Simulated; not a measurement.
Density of states of C (Fd-3m, a = 3.560 Å, b = 3.560 Å, c = 3.560 Å, α = 90.00°, β = 90.00°, γ = 90.00°), in states per eV and primitive cell, averaged over bins of 0.4 eV. All numbers below come from DFT r2SCAN, scalar-relativistic, plane waves, PAW.

Cutoff 500 eV; k points 12×12×12 on the computed 2-atom cell (Γ-centred); Gaussian smearing, width 0.02 eV; no spin polarisation.

The cell is relaxed at this level. The states (both spins) are summed by tetrahedra on a 18×18×18 mesh at the self-consistent density. Energies are bin centres; the table starts no lower than −8 eV and ends at 6 eV, or lower where the solved bands end.

The gap is 4.36 eV at this level, with the zero inside it.

```
E − E_F (eV) total C 2p C 2s
       -7.85   0.72  0.67  0.04
       -7.45   0.69  0.65  0.04
       -7.05   0.67  0.64  0.03
       -6.65   0.66  0.63  0.03
       -6.25   0.64  0.61  0.02
       -5.85   0.62  0.60  0.02
       -5.45   0.60  0.59  0.01
       -5.05   0.47  0.45  0.01
       -4.65   0.35  0.34  0.01
       -4.25   0.27  0.26  0.01
       -3.85   0.22  0.21  0.01
       -3.45   0.17  0.16  0.00
       -3.05   0.12  0.12  0.00
       -2.65   0.08  0.07  0.00
       -2.25   0.02  0.01  0.00
       -1.85   0.00  0.00  0.00
       -1.45   0.00  0.00  0.00
       -1.05   0.00  0.00  0.00
       -0.65   0.00  0.00  0.00
       -0.25   0.00  0.00  0.00
        0.15   0.00  0.00  0.00
        0.55   0.00  0.00  0.00
        0.95   0.00  0.00  0.00
        1.35   0.00  0.00  0.00
        1.75   0.00  0.00  0.00
        2.15   0.01  0.00  0.00
        2.55   0.10  0.05  0.04
        2.95   0.19  0.10  0.07
        3.35   0.29  0.16  0.10
        3.75   0.38  0.24  0.11
        4.15   0.45  0.29  0.11
        4.55   0.50  0.33  0.12
        4.95   0.56  0.37  0.12
        5.35   0.62  0.42  0.12
        5.75   0.70  0.49  0.12
```

The columns after the total are the Löwdin projections on the occupied valence shells of the potentials. The rest of the total lies in shells that are empty in the free atom, which aren't projected, and between the atoms.

Cost: 1 run of about 0.65 core-minutes, on Intel Xeon Platinum 8259CL (Skylake/Cascade Lake) (shared hosts).